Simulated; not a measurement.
Runs of the program on TiO. The typed cell holds 2 atoms: a = 3.031 Å, b = 3.031 Å, c = 3.238 Å, α = 90.00°, β = 90.00°, γ = 120.00°.

```csv
share of exact exchange,gap on the mesh (eV),pressure (GPa),largest force (eV/Å)
0.3,0.66,-25.6,1.38
0.15,0.10,(a),1.43
0.1,none,-21.4,1.42
0.05,none,-20.2,1.37
0.4,1.05,(b),1.30
0.25,0.47,(c),1.40
0.5,1.45,-29.4,1.21
0.2,0.29,-23.5,1.42
```

Alike in all rows: task single point; level HSE06 form with a typed share of exact exchange; potentials or basis built-in PAW; no spin polarisation; cell all Ti atoms moved 0.5 Å in one direction; k mesh 5 × 5 × 4; cutoff (eV) 420; smearing fermi-dirac 0.05 eV; the mesh is coarse, so values aren't converged.

Q: Fill in the values left out.

A: (a) -22.5; (b) -27.6; (c) -24.6.

Caveats: all runs use coarse meshes; the PAW data sets come from PBE, with cores solved anew for the run's functional, which leaves a small shift of forces and pressure; forces of over 1 eV/Å show positions far from the minimum, so gaps and moduli don't describe the material at rest; the thresholds are loose for stress; odd divisions of the mesh miss points on the zone boundary, where band edges often lie, so the gap on the mesh can be too wide (some runs); the pressure on the cell as given is tens of GPa (some runs).

A k mesh can miss the band edges.

A gap of «none» marks a metal or a gap under the smearing width.

Time and hardware: 8 timed runs behind this (inputs of 2 atoms) took 15 to 30 s of wall time each (median 21 s), on one NVIDIA H100 GPU, with 2 threads of AMD EPYC 7R13 (Zen 3). The hosts were shared with other jobs. The program was a development build.
